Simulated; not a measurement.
Set up this calculation, as the native input.

| Item | Value |
| --- | --- |
| Task | band structure |
| Functional | BLYP |
| Potentials or basis | built-in PAW |
| Cutoff | 420 eV (not typed: the program's choice for these potentials) |
| k mesh | 5 × 5 × 3 |
| Occupations | fermi-dirac, width 0.05 eV |
| Spin | no spin polarisation |
| Path | [["G", "Y", "F", "L", "I"], ["I1", "Z", "F1"], ["Y", "X1"], ["X", "G", "N"], ["M", "G"]] |
| Points for each segment of the path | 10 |

Crystal: ZrO2.

```
Zr O
1.0
     6.63501   -1.99278    0.00000
     6.63501    1.99278    0.00000
    -2.07637    0.00000    6.74435
Zr O
4 8
Direct
  0.89898 0.89898 0.78825
  0.80723 0.80723 0.21205
  0.19277 0.19277 0.78795
  0.10102 0.10102 0.21175
  0.94100 0.94100 0.12189
  0.35592 0.35592 0.79075
  0.87017 0.87017 0.49545
  0.73976 0.73976 0.85403
  0.26024 0.26024 0.14597
  0.12983 0.12983 0.50455
  0.64408 0.64408 0.20925
  0.05900 0.05900 0.87811
```

The cell comes from a database or a generator and needn't be the stable form of this composition.

These files were run (other wordings do the same):

input.yaml

```yaml
crystal:
  lattice:
    - [6.6350096902, -1.9927788869, 0.0]
    - [6.6350096902, 1.9927788869, 0.0]
    - [-2.0763673399, 0.0, 6.7443524632]
  atoms:
    - { symbol: Zr, position: [0.89897747, 0.89897747, 0.78825002] }
    - { symbol: Zr, position: [0.80723488, 0.80723488, 0.21204798] }
    - { symbol: Zr, position: [0.19276512, 0.19276512, 0.78795202] }
    - { symbol: Zr, position: [0.10102253, 0.10102253, 0.21174998] }
    - { symbol: O, position: [0.94100373, 0.94100373, 0.12188958] }
    - { symbol: O, position: [0.35592178, 0.35592178, 0.79074856] }
    - { symbol: O, position: [0.8701711, 0.8701711, 0.49545385] }
    - { symbol: O, position: [0.73976128, 0.73976128, 0.85403221] }
    - { symbol: O, position: [0.26023872, 0.26023872, 0.14596779] }
    - { symbol: O, position: [0.1298289, 0.1298289, 0.50454615] }
    - { symbol: O, position: [0.64407822, 0.64407822, 0.20925144] }
    - { symbol: O, position: [0.05899627, 0.05899627, 0.87811042] }
hamiltonian:
  xc: blyp
  pseudopotentials: { kind: paw }
kpoints:
  mp_grid: { grid: [5, 5, 3] }
  band_path:
    path:
      - [[0.0, 0.0, 0.0], [-0.5, -0.5, -1.0], [0.9695434639, 0.9695434639, -2.1163511304], [-0.5, -0.5, -0.5], [-0.7116504144, -0.2883495856, -0.5]]
      - [[-0.2883495856, 0.2883495856, 0.5], [0.0, 0.0, 0.5], [-1.9695434639, -1.9695434639, 1.1163511304]]
      - [[-0.5, -0.5, -1.0], [-0.6106850795, -0.3893149205, -1.0]]
      - [[-0.3893149205, 0.3893149205, 0.0], [0.0, 0.0, 0.0], [-0.5, 0.0, -0.5]]
      - [[-0.5, 0.0, 0.0], [0.0, 0.0, 0.0]]
    npoints: 10
scf:
  occupations: { method: fermi_dirac, width: 0.05 }
  n_extra_bands: 30
output:
  forces: true
  stress: true
  eigenvalues: true
  fatbands: false
```

Potentials or basis: built-in PAW.

The run is started by

```sh
$ dft run input.yaml --threads 4 --pin off --max-ram 11264MiB --backend cpu --events-out ev --progress --plain --runs-dir out
```

It gave:

The pressure is 7.0 GPa, the largest force is 0.177 eV/Å and the band gap on the k mesh is 4.48 eV, indirect (least direct gap 4.67 eV). The band gap along the path is 4.45 eV, indirect (least direct gap 4.67 eV).

Caveat: the pressure holds a Pulay correction of +0.7 GPa for the finite cutoff; the PAW data sets come from PBE, with cores solved anew for the run's functional, which leaves a small shift of forces and pressure.

It took 14 s on 4 threads of Arm Neoverse V2 (shared host), peak memory 1 GiB.
